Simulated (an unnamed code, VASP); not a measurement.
MgO2: VASP beside the unnamed code

```
Mg O
1.0
     4.82861    0.00000    0.00000
     0.00000    4.82861    0.00000
     0.00000    0.00000    4.82861
Mg O
4 8
Direct
  0.00000 0.00000 0.00000
  0.50000 0.00000 0.50000
  0.50000 0.50000 0.00000
  0.00000 0.50000 0.50000
  0.58942 0.91058 0.08942
  0.91058 0.08942 0.58942
  0.08942 0.58942 0.91058
  0.41058 0.41058 0.41058
  0.58942 0.58942 0.58942
  0.91058 0.41058 0.08942
  0.08942 0.91058 0.41058
  0.41058 0.08942 0.91058
```

The cell is a database's computed one.

Alike in both runs: task single point; functional PBE; k mesh 6 × 6 × 6; occupations gaussian, width 0.014 eV; no spin polarisation.

|  | VASP | unnamed code |
| --- | --- | --- |
| version | VASP 6.6.1 | unnamed code |
| potentials or method | VASP PAW PBE potentials, release 64 (Mg, O) | unnamed-code PAW |
| plane-wave cutoff (eV) | 520 | 420 |
| valence electrons in the cell | 56 | 88 |

The unnamed code gave:

| Property | Result |
| --- | --- |
| gap on the k mesh at the Fermi level (eV) | 3.98 |
| least direct gap on the mesh (eV) | 4.11 |
| pressure (GPa) | 5.6 |
| rms of the force components (eV/Å) | 0.038 |

Estimate VASP's values.

gap on the k mesh at the Fermi level (eV): 3.95; least direct gap on the mesh (eV): 4.08; pressure (GPa): 5.3; rms of the force components (eV/Å): 0.041.

Atom by atom the forces differ by 0.079 eV/Å (rms over components). The two sets of potentials don't hold the same shells in valence.

Caveats: the pressure holds a Pulay correction of +0.9 GPa for the finite cutoff (unnamed code). A k mesh can miss the band edges.

Cost of the runs:

- unnamed code: 4.1 s of wall time on 4 threads of an Arm Neoverse V1, started by `dft run input.yaml --threads 4 --pin off --max-ram 11264MiB --backend cpu --events-out ev --progress --plain --runs-dir out`.

Each run was timed once on a shared host, so it is rough. A time includes anything else that the run computed. The unnamed code was a development build. These times show the scale of the cost.
